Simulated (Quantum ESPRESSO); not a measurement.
Runs of Quantum ESPRESSO 7.5 on SiO2. It takes space group Ima2 (No. 46, orthorhombic). Conventional cell: a = 10.217 Å, b = 7.958 Å, c = 4.957 Å, α = 90.00°, β = 90.00°, γ = 90.00°. Si (site symmetry 1) has 4 O at 1.61 to 1.62 Å as nearest neighbours. Around O (site symmetry 2) lie 2 Si at 1.61 Å. O (site symmetry m) is surrounded by 2 Si at 1.62 Å. Around O (site symmetry 1) lie 2 Si at 1.62 Å. 

```tsv
task	level	potentials or basis	k mesh	form of the LDA correlation	gap on the mesh (eV)	pressure (GPa)	V0 of scaled cells (Å³/atom)	B0 (GPa)	largest force (eV/Å)
band structure	PBEsol	GBRV 1.5 PBEsol	6 × 6 × 6	-	(a)	(c)	-	-	0.29
band structure	LDA	GBRV 1.5 LDA	6 × 6 × 6	PZ81	5.64	(b)	-	-	0.41
equation of state	LDA	GBRV 1.5 LDA	5 × 5 × 5	PZ81	-	-	16.57	147	-
equation of state	PBEsol	GBRV 1.5 PBEsol	5 × 5 × 5	-	-	-	16.94	141	-
```

Alike in all rows: no spin polarisation; cell as given; cutoff (eV) 612; smearing fermi-dirac 0.05 eV.

Task: Estimate the missing entries.

Result: (a) 5.75; (b) -2.0; (c) 1.2.

Caveats: the cell was scaled at fixed shape and fractional positions, which overstates the stiffness of a crystal with free parameters, most of all of layers and chains (some runs); some levels on the path didn't converge (some runs).

Wall time of the runs with 12 atoms in the input: PBEsol band structure, 10 min; LDA band structure, 11 min; PBEsol equation of state, 19 min; LDA equation of state, 19 min. They ran on 2 MPI ranks of Arm Neoverse V1. Launch command of the longest: `OMP_NUM_THREADS=1 mpirun -n 2 pw.x -nk 2 -in pw.in > pw.out`. The times give a sense of scale, and aren't a controlled comparison. The hosts were shared with other jobs.
